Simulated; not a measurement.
## Computed properties of TlPd$_{3}$

```
Tl Pd
1.0
    -2.07300    2.07300    3.74850
     2.07300   -2.07300    3.74850
     2.07300    2.07300   -3.74850
Tl Pd
1 3
Direct
  0.00000 0.00000 0.00000
  0.75000 0.25000 0.50000
  0.25000 0.75000 0.50000
  0.50000 0.50000 0.00000
```

Atoms are numbered in the order listed.

The cell comes from COD entry 1522856, which wasn't checked; take it as a given geometry.

Spin polarisation is left out, and whether a magnetic state lies lower isn't shown here.

Spin–orbit coupling is left out, though it moves levels of the heavy atoms by tenths of an eV or more.

All numbers are computed: DFT, PBE, all-electron LAPW, scalar-relativistic; DFT, PBE, PAW with the program's default frozen-core files, scalar-relativistic.

For LAPW: a Γ-centred 12×12×12 k mesh, Fermi–Dirac smearing of 0.08 eV, basis error target 1 meV/atom, no spin polarisation. PAW takes a cutoff of 420 eV at this cell. The runs share mesh, smearing and spin set-up. Values come from LAPW unless marked.

```yaml
Pressure_at_this_cell: 8.46 GPa
Stress_xx_yy_zz_compression_positive: 8.32, 8.32, 8.73 GPa
Bader_charges_from_the_PAW_run: Tl1 +0.44, Pd2 -0.15, Pd4 -0.15 e
Löwdin_charges_with_0.33_e_of_the_cell_spilling_out_of_the_atomic_basis_so_their_sizes_and_signs_hang_on_that_basis: Tl1 -1.45, Pd2 0.59, Pd4 0.60 e
Volume_per_atom: 108.7 bohr³
```

Task: Band gap: what does the calculation give?

Result: none: with an odd electron count and no spin polarisation the bands can't all be full, a metal in this set-up (spin order or a larger cell could open a gap).

Task: Density of states at the Fermi level (0.2 eV bin): what does the calculation give?

Result: 1.55 states/eV per cell.

Timing: of two timed runs behind this (inputs of 4 atoms), the shorter took 51 s of wall time and the longer 6.5 min, on one thread of Arm Neoverse V2. Launch command: `dft run input.yaml --threads 1 --pin off --max-ram 4096MiB --backend cpu --events-out ev --progress --plain --runs-dir out`. The hosts were shared, and the program was a development build.
